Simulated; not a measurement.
**Several inputs for Ca2Ta2O7**

Cell: a COD entry whose atoms were relaxed with PBE, the cell held.

Space group Fd-3m:1 (No. 227); a = 10.3700 Å.

| site | Wyckoff | site symmetry | x | y | z |
| --- | --- | --- | --- | --- | --- |
| Ca | 16c | .-3m | 0.6250 | 0.6250 | 0.1250 |
| Ta | 16d | .-3m | 0.1250 | 0.1250 | 0.6250 |
| O9 | 8a | -43m | 0.5000 | 0.5000 | 0.0000 |
| O11 | 48f | 2.mm | 0.1945 | 0.5000 | 0.0000 |

One atom of each set is listed; the run and its k-mesh use a cell of 22 atoms with edges of 7.33, 7.33, 7.33 Å.

Reference run. Method: Kohn–Sham DFT, PBE, plane waves and PAW, scalar-relativistic, 420 eV cutoff, Γ-centred 4×4×4 k-points, Fermi–Dirac smearing 0.02 eV.

It gives V_zz (10²¹ V/m²) Ta 10.53 (η 0.00), Ca -9.02 (η 0.00), O11 -0.66 (η 0.52), among others. Each of these runs changes the input as listed (caps on SCF iterations aside):

A. kpoints.mp_grid.grid: [4, 4, 4] → [1, 1, 1]; scf.n_extra_bands: not typed → 8
B. scf.occupations.method: fermi_dirac → gaussian; scf.occupations.width: 0.02 → 0.3
C. accuracy: not typed → low; scf.occupations.method: fermi_dirac → methfessel_paxton; scf.occupations.width: 0.02 → 0.3
D. hamiltonian.xc: pbe → pbesol

Problem. How does each run end, and how far do the gradients move?

Solution. 

```
run   Ta V_zz (η)   Ca V_zz (η)  O11 V_zz (η)  largest change of a gradient tensor, all atoms                                                                                            note
  A  11.35 (0.00)  -8.56 (0.00)  -1.75 (0.41)                                            2.26  converged; mesh coarser than the reference's; on O11 the largest value lies along another axis
  B  10.53 (0.00)  -9.02 (0.00)  -0.66 (0.52)                                            0.00                                                                                       converged
  C  10.53 (0.00)  -9.02 (0.00)  -0.66 (0.52)                                            0.00                                                                                       converged
  D  10.41 (0.00)  -8.94 (0.00)  -0.57 (0.30)                                            0.14                                                                                       converged
```

Run A moves them most, on O11 (V_zz from -0.66 to -1.75).

Run A changes kpoints.mp_grid.grid, scf.n_extra_bands together, so the table can't tell their shares apart.

On the reference run: At this cell the PBE pressure is 7 GPa, so with PBE the cell would grow if it were relaxed. Without spin–orbit coupling the gradients at and beside Ta can be off by some per cent, at some sites by more. With these PAW files V_zz is typically within 2 to 3 % of all-electron values, but misses above 10 % occur on Ta.

Cost: 5 timed runs behind this (inputs of 22 atoms) took 3.5 to 30 s of wall time each (median 14 s), on one thread of Intel Xeon 6975P-C (Granite Rapids). Launch command: `dft run input.yaml --threads 1 --pin off --max-ram 3072MiB --backend cpu --events-out ev --progress --plain --runs-dir out`. The hosts were shared with other jobs. The program was a development build.
